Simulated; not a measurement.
# How CsH (Pm-3m) stiffens under pressure

```
Cs H
1.0
     3.72466    0.00000    0.00000
     0.00000    3.72466    0.00000
     0.00000    0.00000    3.72466
Cs H
1 1
Direct
  0.00000 0.00000 0.00000
  0.50000 0.50000 0.50000
```

This is the zero-pressure cell. At each pressure cell and atoms are relaxed in this structure, and the constants are slopes of the stress at strains of ±0.005 with relaxed ions (the coefficients that govern stability under load). Level: PBEsol, PAW on the program's default frozen-core files (fitted under PBE), scalar-relativistic; k mesh 6×6×6, strains of ±0.005, fixed occupations, cutoff 420 eV. P is the pressure of the relaxed cell, less that of this one.

```csv
P (GPa),V/V₀,C11 (GPa),C12 (GPa),C44 (GPa)
0.00,1.0000,44.8,-0.4,7.2
1.04,0.9405,53.6,2.4,9.8
1.98,0.9002,61.4,4.7,11.8
3.97,0.8377,77.2,9.5,15.7
6.96,?,?,?,?
9.97,0.7287,122.5,22.9,24.9
14.96,0.6750,158.8,33.2,30.9
```

Q: Does the bulk modulus from the constants agree with the pressure-volume curve?

A: A third-order Birch-Murnaghan fit to the volumes shown (F against f, f = [(V₀/V)^(2/3) − 1]/2) gives B₀ = 14.6 GPa and B′ = 4.8. Its −V dP/dV stands beside (C11 + 2C12)/3:

| P (GPa) | from P(V) | from the constants |
| --- | --- | --- |
| 0.00 | 14.6 | 14.7 |
| 1.04 | 19.5 | 19.4 |
| 1.98 | 23.6 | 23.6 |
| 3.97 | 32.1 | 32.1 |
| 9.97 | 56.0 | 56.1 |
| 14.96 | 74.8 | 75.1 |

Q: What are the pressure derivatives at zero pressure?

A: Slopes at V₀ of quadratic fits in −ln(V/V₀) through the first four rows shown, divided by B₀: dC11/dP = 8.4, dC12/dP = 2.6, dC44/dP = 2.6. The mean slopes up to 2.0 GPa are 8.4, 2.6, 2.3; curvature and scatter of the constants part the two. The combination (dC11/dP + 2 dC12/dP)/3 = 4.5 stands against B′.

Q: Fill the row at 6.96 GPa.

A: Cubic fits in −ln(V/V₀) through all rows shown give C11 = 100.0, C12 = 16.3, C44 = 20.7 GPa. Computed: V/V₀ = 0.7740, C11 (GPa) = 100.0, C12 (GPa) = 16.3, C44 (GPa) = 20.7.

Q: Does a shear stiffness soften?

A: C44 goes from 7.2 to 30.9 GPa; (C11 − C12)/2 goes from 22.6 to 62.8 GPa. Neither ends more than 3 % under its start, and the lattice stays mechanically stable over this range.

Keep in mind: the structure is a database entry and needn't be the stable phase; no other phase was computed; many crystals of this kind change structure within this range, and rows or crossings beyond such a change describe a metastable lattice; frozen-core PAW files fitted under PBE, their cores solved anew for the functional of the run; phonons weren't checked at these pressures.

Wall-clock times with 2 atoms in the input: PBEsol relaxation (7 runs), 2.4 to 8 s each; PBEsol elastic-constant run (7 runs), 3.2 to 4.7 s each. They ran on one thread of Intel Xeon Platinum 8488C (Sapphire Rapids). Launch command: `dft run input.yaml --threads 1 --pin off --max-ram 3072MiB --backend cpu --events-out ev --progress --plain --runs-dir out`. Each time covers all that its run computed. The hosts were shared with other jobs. The program was a development build.
